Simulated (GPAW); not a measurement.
**Si2Ni: relaxation of cell and atoms with PBEsol+D3(BJ)**

Si2Ni:

```
Ni Si
1.0
     0.00000    2.70300    2.70300
     2.70300    0.00000    2.70300
     2.70300    2.70300    0.00000
Ni Si
1 2
Cartesian
  0.0000 0.0000 0.0000
  4.0545 4.0545 4.0545
  1.3515 1.3515 1.3515
```

```yaml
Program: GPAW 26.7.0
Task: relaxation of cell and atoms
Functional: PBEsol
Dispersion: D3(BJ)
Potentials_or_basis: PAW data sets generated in the run's folder for this functional
Cutoff: 600 eV
Basis: pw
k_mesh: 7 × 7 × 7
Occupations: fermi-dirac, width 0.05 eV
Spin: collinear spin, ferromagnetic start
Starting_moments: "[1.0, 0.0, 0.0] μB"
Maxiter: 150
Optimizer: BFGS
Fmax: 0.02 eV/Å
Max_steps: 60
Convergence: density=1e-05 forces=0.0001
```

- Relaxed volume: 12.77 Å³/atom
- Relaxed cell: a = 3.784 Å, b = 3.784 Å, c = 3.784 Å, α = 60.00°, β = 60.00°, γ = 60.00°
- Space group after relaxing (to 0.05 Å): Fm-3m (No. 225)
- Energy gained by relaxing: 6.0 meV/atom
- Ionic steps: 3
- Pressure after relaxing: 0.2 GPa
- Band gap on the k mesh: none (metal or under the smearing width)
- Net moment: 0.00 μB per cell
- Dispersion energy per atom: -0.400 eV

Step by step:
```
step  energy change (eV)  largest force (eV/Å)  pressure (GPa)  volume (Å³)
   1              0.0000                0.0000           -4.94        39.50
   2             -0.0064                0.0000           -4.03        39.27
   3             -0.0181                0.0000            0.17        38.31
```

Final structure:
```cif
data_structure
_symmetry_space_group_name_H-M 'P 1'
_symmetry_Int_Tables_number 1
_cell_length_a 3.7839
_cell_length_b 3.7839
_cell_length_c 3.7839
_cell_angle_alpha 60.000
_cell_angle_beta 60.000
_cell_angle_gamma 60.000
_cell_volume 38.31
loop_
_atom_site_label
_atom_site_type_symbol
_atom_site_fract_x
_atom_site_fract_y
_atom_site_fract_z
_atom_site_occupancy
Ni1 Ni 0.00000 0.00000 0.00000 1
Si1 Si 0.75000 0.75000 0.75000 1
Si2 Si 0.25000 0.25000 0.25000 1
```

Levels at points of the mesh, in eV from the Fermi level:
Spin up:
```csv
k point,band 9,band 10,band 11,band 12,band 13,band 14,band 15,band 16
"(0.00, 0.00, 0.00)",-3.77,-0.11,1.79,1.79,1.79,2.10,2.10,2.10
```
Spin down:
| k point | band 10 | band 11 | band 12 | band 13 | band 14 | band 15 |
| --- | --- | --- | --- | --- | --- | --- |
| (0.00, 0.00, 0.00) | -0.11 | 1.79 | 1.79 | 1.79 | 2.10 | 2.10 |

Run time: 2.9 min on 1 thread of Arm Neoverse N1, on a shared host, peak memory 0.22 GiB.

Caveat: each step starts from the last one's moments, so a moment once lost doesn't come back; the stock nickel data set gives pressures a few GPa off other programs; the real-space grid changes only in steps as the cell moves; pairwise dispersion overbinds metals, which lowers pressure and volume.
